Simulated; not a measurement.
**NbAl3: equation of state with LDA**

The system is NbAl3.

```
CELL_PARAMETERS angstrom
-1.91698 1.91698 4.29245
1.91698 -1.91698 4.29245
1.91698 1.91698 -4.29245
ATOMIC_POSITIONS crystal
Nb 0.00000 0.00000 0.00000
Al 0.25000 0.75000 0.50000
Al 0.75000 0.25000 0.50000
Al 0.50000 0.50000 0.00000
```

The cell comes from a database or a generator and needn't be the stable form of this composition.

```
Program             : unnamed code
Task                : equation of state
Functional          : LDA
Potentials or basis : all-electron LAPW, scalar-relativistic
Basis error allowed : 0.002 eV/atom
k mesh              : 10 × 10 × 10
Occupations         : fermi-dirac, width 0.05 eV
Spin                : no spin polarisation
```

| Property | Result |
| --- | --- |
| Equilibrium volume | 15.29 Å³/atom |
| Bulk modulus at fixed shape and positions | 138 GPa |
| Pressure derivative of the bulk modulus | 4.1 |

Energy against volume, from the lowest point:
```
volume (Å³/atom)  energy (meV/atom)
          14.828               5.81
          15.143               0.00
          15.459               0.11
          15.774               5.55
          16.089              15.79
          16.405              30.35
          16.720              48.81
```

All runs of the series together: 2.3 min on 2 threads of Arm Neoverse V2, with other jobs on the host.

Caveat: the cell was scaled at fixed shape and fractional positions, which overstates the stiffness of a crystal with free parameters, most of all of layers and chains.
